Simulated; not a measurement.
The system is Si.

```
CELL_PARAMETERS angstrom
2.62054 0.00000 0.00000
-1.31027 2.26946 0.00000
0.00000 0.00000 2.46635
ATOMIC_POSITIONS crystal
Si 0.00000 0.00000 0.00000
```

This isn't the form of Si at room conditions, which is diamond.

| Property | Result |
| --- | --- |
| Program | unnamed code |
| Task | relaxation of cell and atoms |
| Functional | BLYP |
| Potentials or basis | built-in PAW |
| Cutoff | 420 eV (not typed: the program's choice for these potentials) |
| k mesh | 12 × 12 × 11 |
| Occupations | fermi-dirac, width 0.05 eV |
| Spin | no spin polarisation |

At the start: volume 14.67 Å³/atom.

Problem. Where does the relaxation end?

Solution. It ends after 8 steps and the volume is 16.30 Å³/atom (+11.1 %); space group P6/mmm (No. 191, to 0.05 Å).

Step by step:
| step | energy change (eV) | largest force (eV/Å) | volume (Å³) |
| --- | --- | --- | --- |
| 1 | 0.0000 | 0.0000 | 14.67 |
| 2 | -0.0406 | 0.0000 | 15.66 |
| 3 | -0.0462 | 0.0000 | 16.16 |
| 4 | -0.0464 | 0.0000 | 16.28 |
| 5 | -0.0464 | 0.0000 | 16.28 |
| 6 | -0.0470 | 0.0000 | 16.28 |
| 7 | -0.0470 | 0.0000 | 16.30 |
| 8 | -0.0470 | 0.0000 | 16.30 |

Final structure:
```xyz
1
Lattice="2.7120 0.0000 0.0000 -1.3560 2.3486 0.0000 0.0000 0.0000 2.5585" Properties=species:S:1:pos:R:3 pbc="T T T"
Si    0.0000    0.0000    0.0000
```

Caveat: the plane-wave basis is chosen anew once the cell has moved, so the energies of steps on either side of that aren't comparable; the PAW data sets come from PBE, with cores solved anew for the run's functional, which leaves a small shift of forces and pressure.

A run of the BLYP cell relaxation behind this needed 4.5 s on 2 threads of Arm Neoverse V1, with a peak memory of 0.27 GiB. Launch command: `dft run input.yaml --threads 2 --pin off --max-ram 5632MiB --backend cpu --events-out ev --progress --plain --runs-dir out`. The host was shared with other jobs. The program was a development build.
